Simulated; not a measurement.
## Two inputs for ZrO2 with Gd replacing Zr

This input was run with an electronic-structure code:

```yaml
crystal:
  lattice:
    - [0.0, 5.0901454116, 5.0901454116]
    - [5.0901454116, 0.0, 5.0901454116]
    - [5.0901454116, 5.0901454116, 0.0]
  atoms:
    - { symbol: Gd, position: [0.0, 0.0, 0.0], spin: 7.0 }
    - { symbol: Zr, position: [0.0, 0.0, 0.5] }
    - { symbol: Zr, position: [0.0, 0.5, 0.0] }
    - { symbol: Zr, position: [0.0, 0.5, 0.5] }
    - { symbol: Zr, position: [0.5, 0.0, 0.0] }
    - { symbol: Zr, position: [0.5, 0.0, 0.5] }
    - { symbol: Zr, position: [0.5, 0.5, 0.0] }
    - { symbol: Zr, position: [0.5, 0.5, 0.5] }
    - { symbol: O, position: [0.125, 0.125, 0.125] }
    - { symbol: O, position: [0.125, 0.125, 0.625] }
    - { symbol: O, position: [0.125, 0.625, 0.125] }
    - { symbol: O, position: [0.125, 0.625, 0.625] }
    - { symbol: O, position: [0.625, 0.125, 0.125] }
    - { symbol: O, position: [0.625, 0.125, 0.625] }
    - { symbol: O, position: [0.625, 0.625, 0.125] }
    - { symbol: O, position: [0.625, 0.625, 0.625] }
    - { symbol: O, position: [0.375, 0.375, 0.375] }
    - { symbol: O, position: [0.375, 0.375, 0.875] }
    - { symbol: O, position: [0.375, 0.875, 0.375] }
    - { symbol: O, position: [0.375, 0.875, 0.875] }
    - { symbol: O, position: [0.875, 0.375, 0.375] }
    - { symbol: O, position: [0.875, 0.375, 0.875] }
    - { symbol: O, position: [0.875, 0.875, 0.375] }
    - { symbol: O, position: [0.875, 0.875, 0.875] }
magnetization:
  spin_polarized: true
total_charge: -1
kpoints:
  mp_grid: { grid: [3, 3, 3], shift: [0.5, 0.5, 0.5] }
scf:
  occupations: { method: fermi_dirac, width: 0.01 }
hamiltonian:
  xc: revpbe
  pseudopotentials: { kind: paw }
  hubbard: { sites: [{ species: Zr, l: d, u_eff: 2.0 }], double_counting: amf }
output:
  forces: true
  stress: true
  populations: true
  efg:
    quadrupole_moments_barn: { Gd: 1.27, Zr: -0.176, O: -0.02558 }
    contact_densities: true
```

```sh
dft run input.yaml --threads 1 --pin off --max-ram 3072MiB --backend cpu --events-out ev --progress --plain --runs-dir out
```

It converged. Of its output the block on the nuclei alone is shown, without the SCF iterations, energies, forces and stress (one atom of each set):

```
--- PAW observables at the nuclei: V_zz in 10²¹ V/m², potentials from the cell's mean, atoms counted from 1 ---
  atom   1  Gd V_zz =    +0.002681   η = 0.0000   by run symmetry: allowed   C_q = +0.0823 MHz
            electrostatic potential = -11780.902198 V   contact ρ = 3984684.457613 e/Å³   contact ρ_s (e/Å³): all electrons +8.033004, valence +79.948405
  atom   2  Zr V_zz =    +1.281575   η = 0.2082   by run symmetry: allowed   C_q = -5.4539 MHz
            electrostatic potential = -5926.832646 V   contact ρ = 490737.883557 e/Å³   contact ρ_s (e/Å³): all electrons +0.037403, valence +0.040161
  atom   8  Zr V_zz =    +0.000445   η = 0.0000   by run symmetry: allowed   C_q = -0.0019 MHz
            electrostatic potential = -5926.685226 V   contact ρ = 490738.313207 e/Å³   contact ρ_s (e/Å³): all electrons +0.028599, valence +0.029647
  atom   9  O  V_zz =    -2.107509   η = 0.0000   by run symmetry: allowed   C_q = +1.3035 MHz
            electrostatic potential = -629.836679 V   contact ρ = 2159.932522 e/Å³   contact ρ_s (e/Å³): all electrons +0.027128, valence +0.036087
  atom  12  O  V_zz =    -0.229075   η = 0.0053   by run symmetry: allowed   C_q = +0.1417 MHz
            electrostatic potential = -629.383961 V   contact ρ = 2159.704188 e/Å³   contact ρ_s (e/Å³): all electrons +0.002900, valence +0.003544
```

(1) Can these gradients be trusted, and how do they compare with a run on standard settings?

## Answers

(1) As results of these settings, within the limits told below. Against the standard input the change is `hamiltonian.xc`: pbe → revpbe; `kpoints.mp_grid.shift`: not typed → [0.5, 0.5, 0.5]; `hamiltonian.hubbard`: not typed → {sites: [{species: Zr, l: d, u_eff: 2.0}], double_counting: amf}. A site carries the number of its first atom; V_zz in 10²¹ V/m².

```csv
site,atom,V_zz standard,η standard,V_zz here,η here
Gd,1,0.00,–,<0.005,–
Zr2,2,1.26,0.26,1.28,0.21
O9,9,-1.95,0.00,-2.11,0.00
O12,12,-0.27,0.00,-0.23,0.01
```

The largest change of V_zz is on O9, from -1.95 to -2.11. In per cent, |V_zz| changes by +2 on Zr, +8 on O (all sites that start above 0.5). Other sites with |V_zz| of 0.02 or less aren't listed. Its pressure is 11 GPa, against 7 GPa in the reference run. SCF iterations: 12 and 15. New warnings: symmetry narrowed by mesh.

On the reference run: The defect repeats with the cell of 24 atoms, so it feels its images: sites between two images don't show the values beside a lone defect, and zeros or small values of η there can come from the images' arrangement. This high-symmetry form of ZrO2 is unstable when cold, to shifts of the oxygen columns, towards the tetragonal form. The symmetry of the cell holds that distortion back, wholly or in part, and it would change the field gradients, the more the larger the distortion. A uniform background compensates the cell's charge. Without spin–orbit coupling the gradients at and beside Gd can be off by some per cent, at some sites by more. The cell keeps the host's lattice, where the PBE pressure is 7 GPa (in a charged cell this depends on the convention for the mean potential). The neighbours have not yet relaxed around the defect (largest force 2.3 eV/Å), so a real crystal will differ.

Time and hardware: of two timed runs behind this (inputs of 24 atoms), the shorter took 53 s of wall time and the longer 90 s, on one thread of Arm Neoverse V1. The machines were shared with other jobs. The program was a development build.
